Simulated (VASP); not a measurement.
The system is ZnO.

```
Zn O
1.0
     0.00000    2.16944    2.16944
     2.16944    0.00000    2.16944
     2.16944    2.16944    0.00000
Zn O
1 1
Direct
  0.00000 0.00000 0.00000
  0.50000 0.50000 0.50000
```

Measurements of this composition are mostly on another form, of space group No. 186.

* Program: VASP 6.6.1
* Task: single point
* Functional: PBE
* Potentials or basis: VASP PAW PBE potentials, release 64 (Zn, O)
* Cutoff: 520 eV
* k mesh: 11 × 11 × 11
* Occupations: fermi-dirac, width 0.05 eV
* Spin: no spin polarisation

On this cell: pressure -0.1 GPa; largest force zero by symmetry; band gap on the k mesh 0.72 eV, indirect (least direct gap 1.91 eV).

The same run follows on a disturbed copy (atoms moved at random, drawn with an rms of 0.05 Å):

```
Zn O
1.0
     0.00000    2.16944    2.16944
     2.16944    0.00000    2.16944
     2.16944    2.16944    0.00000
Zn O
1 1
Cartesian
  0.0278 -0.0473 -0.0079
  2.0934 2.1586 2.1835
```

Question: What changes?

Answer: The energy moves by +7.0 meV/atom; pressure 0.9 GPa; largest force 0.265 eV/Å; band gap on the k mesh 0.72 eV, indirect (least direct gap 1.85 eV).

Forces in eV/Å, atoms in the order of the input:
```
Zn  -0.252  0.071  0.042
O    0.252 -0.071 -0.042
```

Stress tensor (GPa, compression positive):
```
 2.62  0.14  0.08
 0.14  0.11 -0.03
 0.08 -0.03 -0.11
```

Caveats: an odd mesh through Γ misses points on the zone boundary, where band edges often lie.

Of two timed runs behind this (PBE single point; inputs of 2 atoms), the shorter needed 9.3 s of wall time and the longer 1.7 min, on one MPI rank of Intel Xeon Platinum 8488C (Sapphire Rapids). Launch command: `mpirun -np 1 vasp_std > vasp.out`. The hosts were shared with other jobs.
